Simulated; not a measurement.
A plane-wave DFT run (scalar-relativistic PAW potentials unless the input names others): input and command.

```yaml
crystal:
  lattice:
    - [-2.5527178366, 2.5527178366, 1.3913934234]
    - [2.5527178366, -2.5527178366, 1.3913934234]
    - [2.5527178366, 2.5527178366, -1.3913934234]
  atoms:
    - { symbol: Ge, position: [0.25, 0.75, 0.5] }
    - { symbol: Ge, position: [0.5, 0.5, 0.0] }
basis:
  ecutwfc: 420
  ecutrho_ratio: 2
kpoints:
  mp_grid: { grid: [16, 16, 16] }
hamiltonian:
  xc: pbe
scf:
  occupations: { method: gaussian, width: 0.1 }
  max_iter: 50
output:
  forces: true
  eigenvalues: true
  stress: true
```

```bash
dft run input.yaml --threads 1 --pin off --max-ram 2560MiB --backend cpu --events-out ev --progress --plain --runs-dir out
```

Abridged log:
```
Pseudopotentials: kind: paw
Pseudopotential: Ge, paw, valence charge 14, recommended cutoff 420 eV (normal)
Functional definition: PBE
Crystal: 2 atoms, lattice volume = 36.267 Å³
Basis set: ecut = 420 eV, 725 PW (Γ), exchange–correlation on 48×48×48 points (8 copies of the dense FFT grid, shifted against one another)
Bands: 18, of which v1, the nominal top of the filled ones, is band 14 counted from 1 (13 counted from 0)
Symmetry: 16 space group operations
Space group: I41/amd (ITA 141), of the structure as read, at distance tolerance 3.3e-5 Å
k-points: 349 of 4096
Initial density: superposition of atomic densities (neutral atoms: chi_scale 0, normalization atom), corrected by the library's trained network
Initial wavefunctions: pseudopotential atomic-orbital guess
Functional: x = pbe(κ = 0.804, μ = 0.21951497), c = pbe(β = 0.06672455)
SCF iter   1: F=—  HF=-8589.537426 eV  |F-HF|=—  |Δ(HF+E_count)|=         —  Δρ=1.29e-3  dr2=3.48e-4  ethr=1.77e-3  ⟨swp⟩=5.1  Hψ=25700  notcnv=0
SCF iter   2: F=—  HF=-8589.537022 eV  |F-HF|=—  |Δ(HF+E_count)|=   4.04e-4  Δρ=7.94e-4  dr2=1.33e-4  ethr=1.24e-6  ⟨swp⟩=2.0  Hψ=10404  notcnv=0
SCF iter   3: F=—  HF=-8589.537109 eV  |F-HF|=—  |Δ(HF+E_count)|=   8.68e-5  Δρ=1.59e-4  dr2=5.15e-6  ethr=4.76e-7  ⟨swp⟩=3.0  Hψ=11158  notcnv=0
SCF iter   4: F=—  HF=-8589.537060 eV  |F-HF|=—  |Δ(HF+E_count)|=   4.90e-5  Δρ=7.64e-5  dr2=1.55e-6  ethr=1.84e-8  ⟨swp⟩=2.0  Hψ=9739  notcnv=0
SCF iter   5: F=—  HF=-8589.537060 eV  |F-HF|=—  |Δ(HF+E_count)|=   1.42e-7  Δρ=3.15e-5  dr2=2.55e-7  ethr=5.53e-9  ⟨swp⟩=2.0  Hψ=9605  notcnv=0
SCF iter   6: F=-8589.537060 eV  HF=-8589.537060 eV  |F-HF|=1.39e-9  |Δ(HF+E_count)|=   1.39e-7  Δρ=4.31e-6  dr2=6.03e-9  ethr=3.57e-10  ⟨swp⟩=4.3  Hψ=19488  notcnv=0
SCF 1 converged in 6 iterations: F = -8589.537060 eV  dr2 = 6.03e-9
SCF converged after 6 iterations
Free energy (F): -8589.537060 eV
Harris-Foulkes:  -8589.537060 eV  (|F-HF|=1.39e-9)
Internal energy: -8589.533870 eV  (E = F + TS)
E sigma→0 (E₀):  -8589.535465 eV
Entropy (-TS):   -0.003189 eV (-1.595 meV/atom)
Fermi energy:    11.545091 eV
--- Forces (eV/Å), atoms counted from 1 ---
  atom   1  Ge     0.00000000     0.00000000     0.00000000
  atom   2  Ge     0.00000000     0.00000000     0.00000000
--- Stress (GPa, compression-positive) ---
        6.398501       0.000000       0.000000
        0.000000       6.398501       0.000000
        0.000000       0.000000       6.376810
  P = ⅓ Tr σ = 6.3913 GPa (63.913 kbar)
```

Q: What should be changed?

A: The fault is a density cutoff too low for products of the waves, which reach up to 4 times the waves' cutoff (basis.ecutrho_ratio: not typed → 2, the first being the value of the sound run). Setting it back cures it. The log, from which this was withheld above, says: «Warning: basis.ecutrho_ratio = 2 (ecutrho = 840 eV) is below the records' recommended 1680 eV» «settings of this run that can trade accuracy for cost: basis.ecutrho_ratio < 4. Do not mix this run's numbers with those of runs without the same settings; the input reference describes each key» The run converged all the same, with an energy at zero smearing 29.07 meV/atom below the reference's, pressure 6.39 GPa, largest force 0.000 eV/Å, no gap on the mesh, so convergence alone doesn't show that an input is right. A reference run on usual settings, whose relaxation ended at this geometry, converged, and the end of its own relaxation has pressure 4.91 GPa, largest force 0.000 eV/Å, no gap on the mesh (its cell was held, or driven to that pressure on purpose).

Time: 4.6 s on 1 thread of AMD EPYC 9R45 96-Core Processor (Zen 5), with other jobs on the host, peak memory 0.55 GiB.